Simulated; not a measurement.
Two states of TlCrS2

```
CELL_PARAMETERS angstrom
0.00000 2.04219 14.60995
3.53718 0.00000 0.00000
0.00000 -2.04220 7.30498
ATOMIC_POSITIONS crystal
Tl 0.16670 0.00000 0.16670
Tl 0.66670 0.50000 0.16670
S 0.39000 0.00000 0.39000
S 0.89000 0.50000 0.39000
Cr 0.00000 0.00000 0.00000
Cr 0.50000 0.50000 0.00000
S 0.11000 0.50000 0.61000
S 0.61000 0.00000 0.61000
```

Method: r2SCAN; PAW, plane waves to 500 eV, 3×5×6 Γ-centred mesh, fermi-dirac occupations (width 0.1 eV), atoms fixed.

State A: Cr5 up, Cr6 up (collinear spin). State B: Cr5 down, Cr6 up (collinear spin).

**Question.** Which state is lower, and how do they differ?

**Answer.** State A is lower by 8.6 meV an atom at zero smearing. So small a gap isn't resolved on this mesh where a state is a metal.

```json
{"state": "A", "free energy (meV/atom)": "0.0", "largest moment in a small sphere (μB)": "2.75", "net moment (μB/cell)": "6.00", "gap on mesh (eV)": "0.15", "pressure (GPa)": "4.3", "largest force (eV/Å)": "0.54"}
{"state": "B", "free energy (meV/atom)": "9.0", "largest moment in a small sphere (μB)": "2.65", "net moment (μB/cell)": "0.00", "gap on mesh (eV)": "0.32", "pressure (GPa)": "4.1", "largest force (eV/Å)": "0.62"}
```

Origin: a database entry at a rescaled volume. Caveats: semilocal functionals often miss the gap of such magnets; the k mesh is coarse if the cell is a metal; the gap is not wide against the smearing; an odd or shifted mesh can miss the band edges, so this level's true gap may be smaller; no spin-orbit coupling, which can shift this gap by tenths of an eV.

Timing: of two timed runs behind this (inputs of 8 atoms), the shorter took 7.3 min of wall time and the longer 7.4 min, on one thread (processor not recorded). The program was a development build.
